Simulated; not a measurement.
Crystal: LuSe.

```xyz
2
Lattice="0.0000 2.7880 2.7880 2.7880 0.0000 2.7880 2.7880 2.7880 0.0000" Properties=species:S:1:pos:R:3 pbc="T T T"
Lu    0.0000    0.0000    0.0000
Se    2.7880    2.7880    2.7880
```

Program: an electronic-structure code. Alike in all runs: task projected density of states; potentials or basis built-in PAW; no spin polarisation; cell as given; k mesh 5 × 5 × 5; smearing fermi-dirac 0.05 eV; the mesh is coarse, so values aren't converged.

Q: Order these runs on this cell by their pressure, lowest first.
A. level r2SCAN0; cutoff (eV) 500
B. level LDA; cutoff (eV) 420
C. level PBEsol; cutoff (eV) 420

A: B (-3.8 GPa), C (-1.0 GPa), A (1.7 GPa).

Caveats: all runs use coarse meshes; the PAW data sets come from PBE, with cores solved anew for the run's functional, which leaves a small shift of forces and pressure; the density of states is complete only up to the lowest level of the last band computed; the thresholds are loose for stress (some runs).

Time and hardware: 3 timed runs behind this (inputs of 2 atoms) took 1.6 to 34 s of wall time each, on 2 threads of Arm Neoverse V1. The hosts were shared, so the times are rough. The program was a development build.
